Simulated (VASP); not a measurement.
Crystal: MnSe.

```
Mn Se
1.0
     0.00000    2.72000    2.72000
     2.72000    0.00000    2.72000
     2.72000    2.72000    0.00000
Mn Se
1 1
Direct
  0.00000 0.00000 0.00000
  0.50000 0.50000 0.50000
```

Base run:

| Item | Value |
| --- | --- |
| Program | VASP 6.6.1 |
| Functional | PBE |
| Potentials or basis | VASP PAW PBE potentials, release 64 (Mn_pv, Se) |
| Cutoff | 520 eV |
| k mesh | 7 × 7 × 7 |
| Occupations | fermi-dirac, width 0.02 eV |
| Spin | collinear spin, typed start |
| Starting moments | [4.5, 0.0] μB |

Its results: pressure -1.4 GPa; site moments Mn +4.26; Se +0.10 μB.

Problem. The run is repeated on the same cell with these changes: moments at the start from [4.5, 0.0] to [5.0, 0.0]; fixed moment from none to 5 μB. What comes out?

Solution. Pressure 1.7 GPa; site moments Mn +4.40; Se +0.17 μB.

Caveats: a cell with one magnetic atom can't hold antiferromagnetic order, which such compounds often take; the total moment is fixed, so each spin has its own Fermi level (some runs).

Cost: of two timed runs behind this (PBE single point; inputs of 2 atoms), the shorter took 29 s of wall time and the longer 39 s, on one MPI rank of Intel Xeon Platinum 8488C (Sapphire Rapids). Launch command: `mpirun -np 1 vasp_std > vasp.out`. The hosts were shared with other jobs, which can slow a run.
